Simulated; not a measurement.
# CaSi₂ at several levels of theory

One geometry, relaxed with PBE, and single points on it; plane waves with PAW potentials, scalar-relativistic unless the row names spin-orbit coupling. No spin polarisation. Meshes are on the primitive cell of 3 atoms. Gaps are the least over mesh and band path; pressure is positive in compression. Smearing is Gaussian, 0.10 eV.

```
Ca Si
1.0
     3.89385    0.00000    0.00000
    -1.94693    3.37218    0.00000
     0.00000    0.00000    4.92918
Ca Si
1 2
Direct
  0.00000 0.00000 0.00000
  0.33333 0.66667 0.41347
  0.66667 0.33333 0.58653
```

| level | cutoff (eV) | k mesh | gap (eV) | pressure (GPa) | rough cost with bands (core-min) |
| --- | --- | --- | --- | --- | --- |
| PBE | 420 | 12×12×10 | 0 | 0.0 | 1 |

Problem. What do r2SCAN, PBEsol give on the same cell?

Solution.
```csv
level,cutoff (eV),k mesh,gap (eV),pressure (GPa),rough cost with bands (core-min)
r2SCAN,500,12×12×10,0,-0.5,1.5
PBEsol,420,12×12×10,0,-1.9,0.9
```

Hardware used for the timed runs behind this: one thread of Arm Neoverse V1. The hosts were shared with other jobs. The program was a development build.
